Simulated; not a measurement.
**ZrCu: convergence with xc grid**

Input of the first run (xc grid 1); the others differ in this setting and in those tied to it:

The input input.yaml:

```yaml
crystal:
  lattice:
    - [3.25266425, 0.0, 0.0]
    - [0.0, 3.25266425, 0.0]
    - [0.0, 0.0, 3.25266425]
  atoms:
    - { symbol: Zr, position: [0.5, 0.5, 0.5] }
    - { symbol: Cu, position: [0.0, 0.0, 0.0] }
hamiltonian:
  xc: pbe
  pseudopotentials: { kind: paw }
kpoints:
  mp_grid: { grid: [7, 7, 7] }
scf:
  occupations: { method: cold, width: 0.1 }
output:
  forces: true
  stress: true
  eigenvalues: true
basis:
  xc_grid: 1
```

Potentials or basis: built-in PAW.

Run with:

```console
$ dft run input.yaml --threads 2 --pin off --max-ram 5632MiB --backend cpu --events-out ev --progress --plain --runs-dir out
```

The cell comes from a database or a generator and needn't be the stable form of this composition.

Hardware: 2 threads of Intel(R) Xeon(R) Processor @ 2.50GHz (Skylake/Cascade Lake), with other jobs on the host.

| xc grid | energy less the tightest run, at zero smearing (meV/atom) | SCF cycles | CPU time (s) | peak memory (GiB) |
| --- | --- | --- | --- | --- |
| 1 | 0.00 | 5 | 1.9 | 0.32 |
| 2 | 0.00 | 5 | 1.9 | 0.32 |
| 3 | 0.00 | 5 | 2 | 0.33 |
| 4 | 0.00 | 5 | 2.2 | 0.36 |
| 5 | 0.00 | 5 | 3 | 0.39 |

Against the tightest run, the energy stays within 1 meV/atom from 1 on. The tightest run that finished is the yardstick and may itself not be fully converged.
